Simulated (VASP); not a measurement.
# Hf8O15 (a cell with a defect) in VASP: single point with PBEsol

Aim: the single point of Hf8O15 (a cell with a defect) with PBEsol.

Everything below comes from runs of VASP 6.6.1. Logs are shortened: lines on timing, memory, paths and dates and some standing lists are left out, and cuts for length are marked.

### Step 1. The structure

The cell holds a defect, 23 atoms: a = 10.236 Å, b = 7.286 Å, c = 6.732 Å, α = 63.61°, β = 50.75°, γ = 45.38°.

### Step 2. Single point, PBEsol, collinear spin, ferromagnetic start

File INCAR:

```
PREC     = Accurate       # precision mode
ENCUT    = 450            # plane-wave cutoff, eV
EDIFF    = 1E-5           # SCF threshold, eV
ISMEAR   = 0              # smearing method
SIGMA    = 0.03           # smearing width, eV
LREAL    = Auto         
LASPH    = T              # aspherical terms in the spheres
NELM     = 120            # most SCF steps
ALGO     = Normal         # electronic algorithm
ISIF     = 2              # what is computed and relaxed
LWAVE    = F              # write WAVECAR
LCHARG   = F              # write CHGCAR
ISPIN    = 2              # spin polarisation
MAGMOM   = 0 0.75 0.75 0 0.75 0 0.75 0 0 0 0 0 0 0 0 0 0 0 0 0 0 0 0 # initial moments
LORBIT   = 11             # projections on sites
NUPDOWN  = 3              # fixed moment
LMAXMIX  = 4              # l up to which the mixer works
GGA      = PS             # functional
NBANDS   = 106            # bands
NELECT   = 169.0        
ISYM     = 0
```

File KPOINTS:

```
Automatic mesh
0
Gamma
  2 3 3
```

File POSCAR:

```
Hf8O15                                  
1.0
   10.2360000000      0.0000000000      0.0000000000
    5.1180000000      5.1857000000      0.0000000000
    4.2593400000      0.0000000000      5.2138700000
  Hf              O             
     8    15
Direct
     0.0208482356085844    0.0406693118221347    0.2018117766750958
     0.5204628107136732    0.0362029383572808    0.2136691342989099
     0.9367180861318064    0.5481846544648684    0.2957179730087107
     0.4469198167115319    0.5378617290467043    0.2914973682261598
     0.4791434839507616    0.9754716596154843    0.7981060561018669
     0.9842345257962060    0.9621123271308057    0.7911292444303781
     0.5562330151975720    0.4543521541920593    0.7121488430620512
     0.0499574410508070    0.4662566560082000    0.7069406002349202
     0.1043586514514768    0.7588695540783739    0.4806467978816638
     0.1366616333244224    0.2632308029721349    0.0153688498398920
     0.6427839915997210    0.2565884995094999    0.0187784916860556
     0.8942230542494152    0.2469375607395927    0.5167896306842007
     0.3907796684591900    0.2432722206860438    0.5220921747275494
     0.3706463933232054    0.7464327315524526    0.9658563262787805
     0.8556148365399572    0.7446229107859685    0.9861896046314352
     0.6975651854840104    0.3212617343592607    0.3491401706481623
     0.1951559688552685    0.3394465992979230    0.3408747061567091
     0.9951920100107737    0.8172601078795514    0.1393618814736015
     0.4686776653593782    0.8336745765481431    0.1650707718275392
     0.7934604038601371    0.6629667753743058    0.6609187969838499
     0.3069378176429803    0.6710700383810264    0.6509622763672669
     0.5319871022875198    0.1650970176915692    0.8528253302737769
     0.0254122023916077    0.1725454395066200    0.8429061945014299
```

Potentials or basis: VASP PAW PBE potentials, release 64 (Hf_pv, O).

Run with:

```bash
cat potpaw_PBE.64/Hf_pv/POTCAR potpaw_PBE.64/O/POTCAR > POTCAR
mpirun -np 1 vasp_std > vasp.out
```

OUTCAR:

```text
PREC = Accurate
   ENCUT = 450
   EDIFF = 1E-5
   ISMEAR = 0
   LREAL = Auto
   LASPH = T
   NELM = 120
   ISIF = 2
   ISPIN = 2
   LORBIT = 11
   NUPDOWN = 3
   GGA = PS
   NELECT = 169.0
   ISYM = 0

 ion  position               nearest neighbor table
   1  0.021  0.041  0.202-  18 2.06  16 2.06   9 2.15  10 2.15  23 2.15  14 2.23  12 2.25   6 3.34
                             5 3.39   8 3.42   4 3.42   3 3.42   7 3.45   6 3.55
   2  0.520  0.036  0.214-  19 2.08  17 2.11  22 2.14  15 2.15  11 2.18  13 2.20   3 3.32   5 3.33
                             4 3.40   6 3.41   7 3.42   8 3.44   5 3.53
   3  0.937  0.548  0.296-  18 2.08  17 2.09  20 2.11  10 2.16  12 2.20  15 2.22   8 3.31   2 3.32
                             7 3.42   1 3.42   6 3.43   5 3.45   8 3.57
   4  0.447  0.538  0.291-  19 2.06  16 2.06  11 2.12  21 2.14   9 2.18  13 2.23  14 2.29   7 3.34
                             2 3.40   1 3.42   6 3.44   8 3.45   5 3.46   7 3.53
   5  0.479  0.975  0.798-  22 2.02  20 2.05  13 2.12  14 2.15  19 2.18  10 2.18   2 3.33   1 3.39
                             8 3.44   3 3.45   4 3.46   2 3.53   7 3.54   7 3.82
   6  0.984  0.962  0.791-  23 2.05  21 2.07  18 2.14  12 2.15  11 2.19  15 2.21   9 2.24   1 3.34
                             7 3.39   2 3.41   3 3.43   8 3.43   4 3.44   1 3.55
   7  0.556  0.454  0.712-  22 2.02  21 2.07  14 2.12  12 2.16  16 2.16  11 2.24   4 3.34   6 3.39
                             2 3.42   3 3.42   1 3.45   4 3.53   5 3.54   5 3.82
   8  0.050  0.466  0.707-  23 2.05  20 2.10  15 2.14  17 2.14  13 2.17   9 2.21  10 2.25   3 3.31
                             1 3.42   6 3.43   2 3.44   5 3.44   4 3.45   3 3.57
   9  0.104  0.759  0.481-   1 2.15   4 2.18   8 2.21   6 2.24
  10  0.137  0.263  0.015-   1 2.15   3 2.16   5 2.18   8 2.25
  11  0.643  0.257  0.019-   4 2.12   2 2.18   6 2.19   7 2.24
  12  0.894  0.247  0.517-   6 2.15   7 2.16   3 2.20   1 2.25
  13  0.391  0.243  0.522-   5 2.12   8 2.17   2 2.20   4 2.23
  14  0.371  0.746  0.966-   7 2.12   5 2.15   1 2.23   4 2.29
  15  0.856  0.745  0.986-   8 2.14   2 2.15   6 2.21   3 2.22
  16  0.698  0.321  0.349-   4 2.06   1 2.06   7 2.16
  17  0.195  0.339  0.341-   3 2.09   2 2.11   8 2.14
  18  0.995  0.817  0.139-   1 2.06   3 2.08   6 2.14
  19  0.469  0.834  0.165-   4 2.06   2 2.08   5 2.18
  20  0.793  0.663  0.661-   5 2.05   8 2.10   3 2.11
  21  0.307  0.671  0.651-   7 2.07   6 2.07   4 2.14
  22  0.532  0.165  0.853-   7 2.02   5 2.02   2 2.14
  23  0.025  0.173  0.843-   8 2.05   6 2.05   1 2.15

IMPORTANT INFORMATION: All symmetrisations will be switched off!
NOSYMM: (Re-)initialisation of all symmetry stuff for point group C_1.

----------------------------------------------------------------------------------------

                                     Primitive cell

  volume of cell :     276.7565

  direct lattice vectors                    reciprocal lattice vectors
    10.236000000  0.000000000  0.000000000     0.097694412 -0.096418998 -0.079808993
     5.118000000  5.185700000  0.000000000     0.000000000  0.192837997  0.000000000
     4.259340000  0.000000000  5.213870000     0.000000000  0.000000000  0.191796113

  length of vectors
    10.236000000  7.285973407  6.732489704     0.158777507  0.192837997  0.191796113

  position of ions in fractional coordinates (direct lattice)
     0.020848236  0.040669312  0.201811777
     0.520462811  0.036202938  0.213669134
     0.936718086  0.548184654  0.295717973
     0.446919817  0.537861729  0.291497368
     0.479143484  0.975471660  0.798106056
     0.984234526  0.962112327  0.791129244
[... 15 lines left out ...]
     0.531987102  0.165097018  0.852825330
     0.025412202  0.172545440  0.842906195

  ion indices of the primitive-cell ions
   primitive index   ion index
                 1           1
                 2           2
                 3           3
                 4           4
                 5           5
                 6           6
[... 15 lines left out ...]
                22          22
                23          23

----------------------------------------------------------------------------------------

 KPOINTS: Automatic mesh

Automatic generation of k-mesh.
 Grid dimensions read from file:
 generate k-points for:    2    3    3

 Generating k-lattice:

  Cartesian coordinates                     Fractional coordinates (reciprocal lattice)
     0.048847206 -0.048209499 -0.039904497     0.500000000  0.000000000 -0.000000000
     0.000000000  0.064279332  0.000000000     0.000000000  0.333333333  0.000000000
[... 51 lines left out ...]
   dimension x,y,z NGXF=   144 NGYF=  100 NGZF=   96
   ions per type =               8  15
   NGX,Y,Z   is equivalent  to a cutoff of  11.69, 11.41, 11.85 a.u.
   NGXF,Y,Z  is equivalent  to a cutoff of  23.39, 22.82, 23.71 a.u.
 SYSTEM =  unknown system
   PREC   = accura    normal or accurate (medium, high low for compatibility)
   ISTART =      0    job   : 0-new  1-cont  2-samecut
   ICHARG =      2    charge: 1-file 2-atom 10-const
   ISPIN  =      2    spin polarized calculation?
   LNONCOLLINEAR =      F non collinear calculations
   LSORBIT =      F    spin-orbit coupling
   LASPH  =      T    aspherical Exc in radial PAW
   ENCUT  =  450.0 eV  33.07 Ry    5.75 a.u.  17.70 12.60 11.64*2*pi/ulx,y,z
   NELM   =    120;   NELMIN=  2; NELMDL= -5     # of ELM steps
   EDIFF  = 0.1E-04   stopping-criterion for ELM
   LREAL  =      T    real-space projection
   EDIFFG = 0.1E-03   stopping-criterion for IOM
   NSW    =      0    number of steps for IOM
   IBRION =     -1    ionic relax: 0-MD 1-quasi-New 2-CG
   NFREE  =      0    steps in history (QN), initial steepest desc. (CG)
   ISIF   =      2    stress and relaxation
   ISYM   =      0    0-nonsym 1-usesym 2-fastsym
   POTIM  = 0.5000    time-step for ionic-motion
   TEBEG  =    0.0;   TEEND  =   0.0 temperature during run
   PSTRESS=    0.0 pullay stress
   NELECT =     169.0000    total number of electrons
   NUPDOWN=       3.0000    fix difference up-down
   EMIN   =  10.00;   EMAX   =-10.00  energy-range for DOS
   EFERMI =   0.00;   METHOD = LEGACY
   ISMEAR =     0;   SIGMA  =   0.03  broadening in eV -4-tet -1-fermi 0-gaus
   EFERMI_NEDOS =   21; number of points for ismear=-14 and -15
   IALGO  =     38    algorithm
   IMIX   =      4    mixing-type and parameters
     AMIX     =   0.40;   BMIX     =  1.00
     AMIX_MAG =   1.60;   BMIX_MAG =  1.00
  volume/ion in A,a.u.               =      12.03        81.20
  Fermi-wavevector in a.u.,A,eV,Ry     =   1.388900  2.624641 26.246242  1.929044
  Thomas-Fermi vector in A             =   2.512982
   LORBIT       =     11    0 simple, 1 ext, 2 COOP (PROOUT), +10 PAW based schemes
   GGA     = PS    functional components
   LHFCALC =     F    Hartree Fock is set to
   AEXX    =    0.0000 exact exchange contribution
   IVDW    =     0    specifies the selected vdW correction
   LEPSILON=     F    determine dielectric tensor
   LRPA    =     F    only Hartree local field effects (RPA)
 spin polarized calculation
 Gauss-broadening in eV      SIGMA  =   0.03
  energy-cutoff  :      450.00
  volume of cell :      276.76
 maximum number of plane-waves:      6017
 NGX is ok and might be reduce to    72
   NGX = 35   NGY = 25   NGZ = 23

 number of electron     168.9999996 magnetization       3.0000000

 Free energy of the ion-electron system (eV)
  ---------------------------------------------------
  ext. energy  EPLUGINS =         0.00000000
  ---------------------------------------------------
  free energy    TOTEN  =      -244.06635762 eV

  energy without entropy =     -244.06531889  energy(sigma->0) =     -244.06583825

 E-fermi :   2.3960     XC(G=0): -11.5003

 val. band max:        6.4394391134   @ k =   0.5000   0.3333  -0.0000
 cond. band min:       2.4216326794   @ k =   0.5000  -0.3333   0.3333
 fundamental gap:     -4.0178064340
 Fermi energy:         6.6362804472

 spin component 1

 k-point     1 :       0.0000    0.0000    0.0000
  band No.  band energies     occupation
      1     -26.7303      1.00000
      2     -26.7085      1.00000
      3     -26.6851      1.00000
      4     -26.6567      1.00000
      5     -26.6384      1.00000
      6     -26.6263      1.00000
[... 979 lines left out ...]
     95       8.3066      0.00000
     96       8.5371      0.00000
 Fermi energy:         2.3959597944

 spin component 2

 k-point     1 :       0.0000    0.0000    0.0000
  band No.  band energies     occupation
      1     -26.7056      1.00000
      2     -26.6935      1.00000
      3     -26.6431      1.00000
      4     -26.6098      1.00000
      5     -26.5903      1.00000
      6     -26.5846      1.00000
[... 979 lines left out ...]
     95       8.5087      0.00000
     96       8.6802      0.00000
 [bands above 96 left out]

------------------------ aborting loop because EDIFF is reached ----------------------------------------

  FORCE on cell =-STRESS in cart. coord.  units (eV):
  Direction    XX          YY          ZZ          XY          YZ          ZX
  --------------------------------------------------------------------------------------
  -------------------------------------------------------------------------------------
  Total      -16.8236930    -19.8305899    -20.2116002      2.1522833     -0.5116933     -1.8513895
  in kB      -97.3944148   -114.8017087   -117.0074237     12.4598309     -2.9622553    -10.7179198
  external PRESSURE =    -109.7345157 kB  Pullay stress =       0.0000000 kB

 VOLUME and BASIS-vectors are now :
 -----------------------------------------------------------------------------
  energy-cutoff  :      450.00
  volume of cell :      276.76
      direct lattice vectors                 reciprocal lattice vectors
    10.236000000  0.000000000  0.000000000     0.097694412 -0.096418998 -0.079808993
     5.118000000  5.185700000  0.000000000     0.000000000  0.192837997  0.000000000
     4.259340000  0.000000000  5.213870000     0.000000000  0.000000000  0.191796113

 POSITION                                       TOTAL-FORCE (eV/Angst)
 -----------------------------------------------------------------------------------
      1.28113      0.21090      1.05222        -0.094674      0.183999      0.027258
      6.42283      0.18774      1.11404        -0.198587      0.421586     -0.318345
     13.65342      2.84272      1.54184         0.384816     -0.082703     -0.091724
      8.56903      2.78919      1.51983         0.139161      0.216193     -0.072551
     13.29638      5.05850      4.16122         0.158732     -0.072546      0.075190
     18.36840      4.98923      4.12485         0.117362     -0.151144     -0.032828
[... 15 lines left out ...]
      9.92286      0.85614      4.44652        -0.041171      0.068936      0.032340
      4.73343      0.89477      4.39480        -0.066915     -0.006223      0.002979
 -----------------------------------------------------------------------------------
    total drift:                               -0.000107     -0.000044      0.002733

  FREE ENERGIE OF THE ION-ELECTRON SYSTEM (eV)
  ---------------------------------------------------
  free  energy   TOTEN  =      -244.0663576222 eV

  energy  without entropy=     -244.0653188856  energy(sigma->0) =     -244.06583825

 total charge

# of ion       s       p       d       tot
------------------------------------------
    1        0.310   6.618   1.458   8.386
    2        0.299   6.560   1.498   8.358
    3        0.300   6.562   1.511   8.373
    4        0.309   6.612   1.451   8.372
    5        0.313   6.612   1.498   8.423
    6        0.310   6.615   1.451   8.376
[... 15 lines left out ...]
   22        1.572   3.518   0.000   5.091
   23        1.571   3.499   0.000   5.070
--------------------------------------------------
tot         25.970 105.285  11.817 143.072

 magnetization (x)

# of ion       s       p       d       tot
------------------------------------------
    1       -0.000  -0.001   0.010   0.008
    2        0.014   0.051   0.234   0.299
    3        0.011   0.046   0.261   0.318
    4        0.001   0.001   0.012   0.014
    5        0.005   0.021   0.133   0.160
    6        0.001   0.001   0.009   0.011
[... 15 lines left out ...]
   22        0.003   0.064   0.000   0.068
   23        0.002   0.097   0.000   0.099
--------------------------------------------------
tot          0.067   1.185   0.781   2.034
```

It took 19 min on 1 thread of Intel Xeon 6975P-C (Granite Rapids), shared host; peak memory 0.71 GiB.

What came out:

* Free energy: -244.0664 eV
* Largest force: 0.564 eV/Å
* Net moment: 3.00 μB per cell
* Site moments: Hf +0.01, +0.30, +0.32, +0.16, +0.14, +0.04; O +0.01, +0.02, +0.04, +0.09, +0.18, +0.17, +0.12, +0.08, +0.10, +0.07 μB
* Valence electrons inside the program's atomic spheres: Hf 8.39, 8.36, 8.37, 8.42, 8.38, 8.40; O 5.08, 5.07, 5.06, 5.03, 5.05, 5.09

Forces in eV/Å, atoms in the order of the input:
```
Hf  -0.095  0.184  0.027
Hf  -0.199  0.422 -0.318
Hf   0.385 -0.083 -0.092
Hf   0.139  0.216 -0.073
Hf   0.159 -0.073  0.075
Hf   0.117 -0.151 -0.033
Hf  -0.202 -0.409  0.211
Hf  -0.059 -0.280  0.083
O    0.132  0.017 -0.087
O   -0.165 -0.016  0.088
O   -0.076 -0.016  0.131
O   -0.110  0.074  0.092
O   -0.121 -0.155  0.029
O    0.132 -0.017 -0.190
O    0.083  0.061  0.071
O   -0.016  0.074 -0.020
O   -0.090  0.035  0.058
O   -0.050  0.111  0.064
O    0.082 -0.067  0.037
O   -0.031  0.060 -0.165
O    0.094 -0.047 -0.024
O   -0.041  0.069  0.032
O   -0.067 -0.006  0.003
```

Caveat: the k mesh is coarse (spacing up to 0.50 Å⁻¹), so the values aren't converged; the cell is charged against a uniform background, so pressure and absolute levels hang on convention; the cutoff is under 1.25 times the usual one of these potentials, so pressure, stress and relaxed cells hold a basis-set (Pulay) error; the PAW data sets were made with another functional, which shifts forces and pressure a little; the total moment is fixed, so each spin has its own Fermi level. Spin-orbit coupling is left out, which matters for the levels of Hf.
